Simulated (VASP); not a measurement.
Crystal: Cu3Sn.

```
CELL_PARAMETERS angstrom
0.00000 3.08303 3.08303
3.08303 0.00000 3.08303
3.08303 3.08303 0.00000
ATOMIC_POSITIONS crystal
Sn 0.00000 0.00000 0.00000
Cu 0.25000 0.25000 0.25000
Cu 0.75000 0.75000 0.75000
Cu 0.50000 0.50000 0.50000
```

The cell comes from a database or a generator and needn't be the stable form of this composition.

* Program: VASP 6.6.1
* Task: single point
* Functional: PBE
* Potentials or basis: VASP PAW PBE potentials, release 64 (Sn_d, Cu)
* Cutoff: 520 eV
* k mesh: 8 × 8 × 8
* Occupations: fermi-dirac, width 0.05 eV
* Spin: no spin polarisation

On this cell: pressure 0.5 GPa; largest force zero by symmetry; band gap on the k mesh none (metal or under the smearing width).

The same run follows on a disturbed copy (atoms moved at random, drawn with an rms of 0.05 Å):

```xyz
4
Lattice="0.0000 3.0830 3.0830 3.0830 0.0000 3.0830 3.0830 3.0830 0.0000" Properties=species:S:1:pos:R:3 pbc="T T T"
Sn   -0.0028    0.0572   -0.0313
Cu    1.5044    1.5912    1.5410
Cu    4.6023    4.6135    4.6610
Cu    3.0453    3.0679    3.0471
```

Task: What does the disturbed cell give?

Result: The energy (extrapolated to zero smearing) moves by +6.2 meV/atom; pressure 0.8 GPa; largest force 0.483 eV/Å; band gap on the k mesh none (metal or under the smearing width).

Forces on the atoms (eV/Å):
```
Sn  -0.238 -0.275  0.319
Cu   0.085 -0.030 -0.142
Cu   0.110  0.209 -0.284
Cu   0.044  0.096  0.108
```

Stress tensor (GPa, compression positive):
```
 0.80  0.37 -0.57
 0.37  0.82  0.00
-0.57  0.00  0.67
```

Run times: of two timed runs behind this (PBE single point; inputs of 4 atoms), the shorter took 78 s of wall time and the longer 10 min, on one MPI rank of Intel Xeon Platinum 8375C (Ice Lake). Launch command: `mpirun -np 1 vasp_std > vasp.out`. The hosts were shared with other jobs, which can slow a run.
